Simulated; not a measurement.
# All-electron card of LaS

```
CELL_PARAMETERS angstrom
0.00000 2.94160 2.94160
2.94160 0.00000 2.94160
2.94160 2.94160 0.00000
ATOMIC_POSITIONS crystal
La 0.00000 0.00000 0.00000
S 0.50000 0.50000 0.50000
```

Atoms are numbered in the order listed.

The conventional cell has a = 5.883 Å, b = 5.883 Å, c = 5.883 Å, α = 90.00°, β = 90.00°, γ = 90.00°. Around La (atom 1) lie 6 S at 2.94 Å. Around S (atom 2) lie 6 La at 2.94 Å.

The cell is the one relaxed in the Materials Project (mp-2350), not relaxed further here; entries there can be hypothetical.

Spin–orbit coupling is left out, though it moves levels of the heavy atoms by tenths of an eV or more.

Levels of theory: DFT, r2SCAN, all-electron LAPW, scalar-relativistic; DFT, r2SCAN, PAW with the program's default frozen-core files, scalar-relativistic.

For LAPW: a Γ-centred 11×11×11 k mesh, Fermi–Dirac smearing of 0.05 eV, basis error target 0.5 meV/atom, no spin polarisation. PAW takes a cutoff of 500 eV at this cell (files made with PBE, cores remade for this functional). The runs share mesh, smearing and spin set-up. Values come from LAPW unless marked.

```json
{
  "Löwdin charges (with 0.06 e of the cell spilling out of the atomic basis, so their sizes and signs hang on that basis)": "La1 0.33, S2 -0.27 e",
  "Band gap": "none: with an odd electron count and no spin polarisation the bands can't all be full, a metal in this set-up (spin order or a larger cell could open a gap)",
  "Pressure at this cell": "0.29 GPa",
  "Volume per atom": "25.45 Å³"
}
```

Give the computed value. Density of states at the Fermi level (0.2 eV bin).

1.27 states/eV per cell.

Bader charges (from the PAW run): what does the calculation give?

La1 +1.58, S2 -1.58 e.

Run times: of two timed runs behind this (inputs of 2 atoms), the shorter took 19 s of wall time and the longer 26 s, on one thread (processor not recorded). The program was a development build.
